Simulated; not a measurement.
Wanted: the native input for a run.

| Property | Result |
| --- | --- |
| Task | band structure |
| Functional | PBEsol |
| Potentials or basis | built-in PAW |
| Cutoff | 420 eV (not typed: the program's choice for these potentials) |
| k mesh | 8 × 8 × 4 |
| Occupations | fermi-dirac, width 0.05 eV |
| Spin | no spin polarisation |
| Hubbard terms | Ti d U = 5 eV |
| Path | [["G", "M", "K", "G", "A", "L", "H", "A"], ["L", "M"], ["K", "H"]] |
| Points for each segment of the path | 14 |
| Hubbard projectors | ortho-atomic (the default) |
| Double counting | fll (the default) |

TiTeSe:

```xyz
3
Lattice="3.6851 0.0000 0.0000 -1.8426 3.1914 0.0000 0.0000 0.0000 6.6348" Properties=species:S:1:pos:R:3 pbc="T T T"
Te    1.8426    1.0638    1.6698
Se    0.0000    2.1276    5.1062
Ti    0.0000    0.0000    6.4935
```

The cell comes from a database or a generator and needn't be the stable form of this composition.

One way to write it, as run:

input.yaml

```yaml
crystal:
  lattice:
    - [3.6851279116, 0.0, 0.0]
    - [-1.8425639558, 3.1914143876, 0.0]
    - [0.0, 0.0, 6.6347506049]
  atoms:
    - { symbol: Te, position: [0.6666666667, 0.3333333333, 0.25166794] }
    - { symbol: Se, position: [0.3333333333, 0.6666666667, 0.76961768] }
    - { symbol: Ti, position: [0.0, 0.0, 0.97871539] }
hamiltonian:
  xc: pbesol
  pseudopotentials: { kind: paw }
  hubbard: { sites: [{ species: Ti, l: d, u_eff: 5.0 }] }
kpoints:
  mp_grid: { grid: [8, 8, 4] }
  band_path:
    path:
      - [[0.0, 0.0, 0.0], [0.5, 0.0, 0.0], [0.3333333333, 0.3333333333, 0.0], [0.0, 0.0, 0.0], [0.0, 0.0, 0.5], [0.5, 0.0, 0.5], [0.3333333333, 0.3333333333, 0.5], [0.0, 0.0, 0.5]]
      - [[0.5, 0.0, 0.5], [0.5, 0.0, 0.0]]
      - [[0.3333333333, 0.3333333333, 0.0], [0.3333333333, 0.3333333333, 0.5]]
    npoints: 14
scf:
  occupations: { method: fermi_dirac, width: 0.05 }
  n_extra_bands: 7
output:
  forces: true
  stress: true
  eigenvalues: true
  fatbands: false
```

Potentials or basis: built-in PAW.

Command:

```console
$ dft run input.yaml --threads 2 --pin off --max-ram 5632MiB --backend cpu --events-out ev --progress --plain --runs-dir out
```

Results of the run:

- Pressure: 1.8 GPa
- Largest force: 0.450 eV/Å
- Band gap on the k mesh: 0.08 eV, indirect (least direct gap 0.43 eV)
- Band gap along the path: 0.08 eV, indirect (least direct gap 0.43 eV)

Caveat: spin-orbit coupling is left out, which moves the levels of the heavy elements; this functional lacks dispersion, which binds the layers, so the pressure and a relaxed spacing across them are unreliable; the PAW data sets come from PBE, with cores solved anew for the run's functional, which leaves a small shift of forces and pressure.

Wall time 15 s on 2 threads of Arm Neoverse V1 (shared host), peak memory 0.54 GiB.
